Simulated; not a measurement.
## BaGe2S5: gradients before and after relaxing the atoms

Start: an entry of the Crystallography Open Database (COD), taken as it stands.

Space group Fd-3m:1 (No. 227); a = 14.8990 Å.

```
site  Wyckoff  site symmetry       x       y       z
  Ba      16d           .-3m  0.1250  0.1250  0.6250
  Ge      32e            .3m  0.8330  0.8330  0.3330
 S13      32e            .3m  0.9179  0.9179  0.4179
 S21      48f           2.mm  0.7500  0.7500  0.4231
```

One atom of each set is listed; the run and its k-mesh use a cell of 32 atoms with edges of 10.54, 10.54, 10.54 Å.

The numbers come from a DFT calculation (PBE, plane waves and PAW, scalar-relativistic, 420 eV cutoff, Γ-centred 4×4×4 k-points, Fermi–Dirac smearing 0.02 eV).

The largest force at the start is 0.78 eV/Å. Relaxing the ions at fixed cell moves them by 0.053 Å at most (atom 24, S) and 0.036 Å rms.

```csv
site,moved (Å),first shell before,first shell after,V_zz before (10²¹ V/m²),η before
Ba,0.000,6 S at 3.22 Å,6 S at 3.21 Å,-13.67,0.00
Ge,0.029,4 S at 2.19–2.20 Å,4 S at 2.16–2.25 Å,-2.76,0.00
S13,0.001,1 Ge at 2.19 Å,1 Ge at 2.16 Å,16.93,0.00
S21,0.053,"2 Ge at 2.20 Å, angle 105°","2 Ge at 2.25 Å, angle 104°",-18.77,0.38
```

Task: What are V_zz and η after the relaxation?

Result: 

```
site  V_zz after  η after  change of V_zz
  Ba      -13.51     0.00           +0.16
  Ge       -4.52     0.00           -1.76
 S13       16.35     0.00           -0.58
 S21      -19.50     0.31           -0.73
```

The largest change of V_zz is on Ge, from -2.76 to -4.52. In per cent, |V_zz| changes by -1 on Ba, +64 on Ge, -3 to +4 on S (all sites that start above 0.5).

Without spin–orbit coupling (the program notes it for Ba) the gradients can shift by some per cent, and by up to a factor of two, as the program warns.

Of two timed runs behind this (inputs of 32 atoms), the shorter took 1.9 min of wall time and the longer 4 min, on one thread of Arm Neoverse V2. Launch command: `dft run input.yaml --threads 1 --pin off --max-ram 3072MiB --backend cpu --events-out ev --progress --plain --runs-dir out`. The hosts were shared, so the times are rough. The program was a development build.
